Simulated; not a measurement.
## SnS: moving S off its site

SnS, Pnma, a = 11.097 Å, b = 3.984 Å, c = 4.232 Å. The program: PBEsol, PAW, 420 eV, Γ-centred 4×8×6 mesh on 8 atoms, Gaussian smearing 0.05 eV; no spin polarisation.

```yaml
crystal:
  lattice:
    - [11.09675, 0.00000, 0.00000]
    - [0.00000, 3.98441, 0.00000]
    - [0.00000, 0.00000, 4.23154]
  atoms:
    - { symbol: Sn, position: [0.11858, 0.25000, 0.11017] }
    - { symbol: Sn, position: [0.38142, 0.75000, 0.61017] }
    - { symbol: Sn, position: [0.61858, 0.25000, 0.38983] }
    - { symbol: Sn, position: [0.88142, 0.75000, 0.88983] }
    - { symbol: S, position: [0.85335, 0.25000, 0.47475] }
    - { symbol: S, position: [0.64665, 0.75000, 0.97475] }
    - { symbol: S, position: [0.35335, 0.25000, 0.02525] }
    - { symbol: S, position: [0.14665, 0.75000, 0.52525] }
```

Atom 5 (S) moves by x along the unit vector (1.000, 0.000, 0.000), with its periodic images; all else is held. y is the free energy of the cell over the start, F the force along the path summed over the moved atoms.

| x (Å) | y (meV) | F (eV/Å) |
| --- | --- | --- |
| -0.450 | 958.4 | 5.70 |
| -0.300 | 342.9 | 2.76 |
| -0.150 | 70.4 | 1.03 |
| 0.000 | 0.0 | 0.00 |
| 0.075 | 13.6 | -0.35 |
| 0.150 | ? | ? |
| 0.225 | 106.9 | -0.86 |
| 0.300 | 179.1 | -1.06 |
| 0.375 | 265.5 | -1.24 |
| 0.450 | 365.2 | -1.42 |

**Question.** Fit y = c2 x² + c3 x³ + c4 x⁴ to the energies of the other rows, give the force constant, and predict energy and force of the missing row.

**Answer.** Least squares on the rows shown. y = 2638.9 x² − 3226.9 x³ + 3117.4 x⁴. The force constant is 2 c2 = 5.28 eV/Å² (for all images moving together, not for a lone atom). The force −dy/dx at the missing row is -0.62 eV/Å (computed -0.63). At x = 0.150 the fit asked for gives 50.1 meV. The run gave 50.8 meV, so the fit is 0.7 meV too low, within the rms miss on the fitted rows (3.3 meV).

Cost: 10 runs of about 3.7 core-minutes in all, on AMD EPYC 9R45 (Zen 5) (shared hosts).